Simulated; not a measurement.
**Energy landscape near a MgTe structure**

All numbers below come from an electronic-structure code, DFT PBE, scalar-relativistic, plane waves, PAW.

Settings: cutoff 420 eV, Γ-centred mesh 6×6×4 on the computed 4-atom cell, Gaussian smearing of 0.02 eV; no spin polarisation.

Reference cell:

```yaml
crystal:
  lattice:
    - [4.54000, 0.00000, 0.00000]
    - [-2.27000, 3.93176, 0.00000]
    - [0.00000, 0.00000, 7.39500]
  atoms:
    - { symbol: Mg, position: [0.33333, 0.66667, 0.00000] }
    - { symbol: Mg, position: [0.66667, 0.33333, 0.50000] }
    - { symbol: Te, position: [0.33333, 0.66667, 0.37000] }
    - { symbol: Te, position: [0.66667, 0.33333, 0.87000] }
```

Each variant moves atoms of this cell by the vectors given, if any (Å), and then applies a symmetric strain (tensor components, Cartesian axes). The reference cell isn't relaxed at this level. Energies are per atom at zero smearing, counted from the lowest variant. Pressure is positive in compression.

1. strain (xx yy zz yz xz xy, %) -5.73 -5.73 3.27 0.00 0.00 0.00; moves: Mg1 (0.000, 0.000, 0.100); Mg2 (0.000, 0.000, 0.100); Te3 (0.000, 0.000, -0.100); Te4 (0.000, 0.000, -0.100)
2. strain (xx yy zz yz xz xy, %) 2.03 2.93 -0.52 -0.85 -1.05 0.26; moves: Mg1 (0.010, 0.068, -0.014); Mg2 (0.035, -0.021, -0.014); Te3 (-0.049, 0.019, 0.009); Te4 (0.005, -0.066, 0.019)
3. strain (xx yy zz yz xz xy, %) -0.78 -0.78 8.22 0.00 0.00 0.00; moves: Mg1 (0.000, 0.000, -0.150); Mg2 (0.000, 0.000, -0.150); Te3 (0.000, 0.000, 0.150); Te4 (0.000, 0.000, 0.150)
4. no strain; moves: Te3 (0.375, 0.000, 0.000)
5. strain (xx yy zz yz xz xy, %) -2.13 0.61 1.13 0.00 0.00 -1.68; moves: Mg1 (-0.012, 0.068, 0.055); Mg2 (0.012, -0.068, 0.055); Te3 (-0.028, 0.091, -0.055); Te4 (0.028, -0.091, -0.055)
6. no strain; moves: Te3 (0.004, -0.021, 0.040)

```json
{"result": "A", "ΔE (meV/atom)": "0.0", "P (GPa)": "1.65", "largest force (eV/Å)": "0.27", "gap on mesh (eV)": "2.55"}
{"result": "B", "ΔE (meV/atom)": "45.8", "P (GPa)": "2.23", "largest force (eV/Å)": "0.86", "gap on mesh (eV)": "2.29"}
{"result": "C", "ΔE (meV/atom)": "80.8", "P (GPa)": "2.52", "largest force (eV/Å)": "1.99", "gap on mesh (eV)": "2.35"}
{"result": "D", "ΔE (meV/atom)": "6.7", "P (GPa)": "0.17", "largest force (eV/Å)": "0.51", "gap on mesh (eV)": "2.26"}
{"result": "E", "ΔE (meV/atom)": "93.9", "P (GPa)": "5.34", "largest force (eV/Å)": "0.74", "gap on mesh (eV)": "2.33"}
{"result": "F", "ΔE (meV/atom)": "95.8", "P (GPa)": "1.36", "largest force (eV/Å)": "0.70", "gap on mesh (eV)": "2.26"}
```

Task: Which variant gave which result?

Result: A is 6, B is 5, C is 4, D is 2, E is 1, F is 3.

Spin-orbit coupling is left out, which matters for the bands of heavy elements.

Timing: 6 timed runs behind this (PBE single point; inputs of 4 atoms) took 6.2 to 32 s of wall time each (median 21 s), on one thread (processor not recorded). The program was a development build.
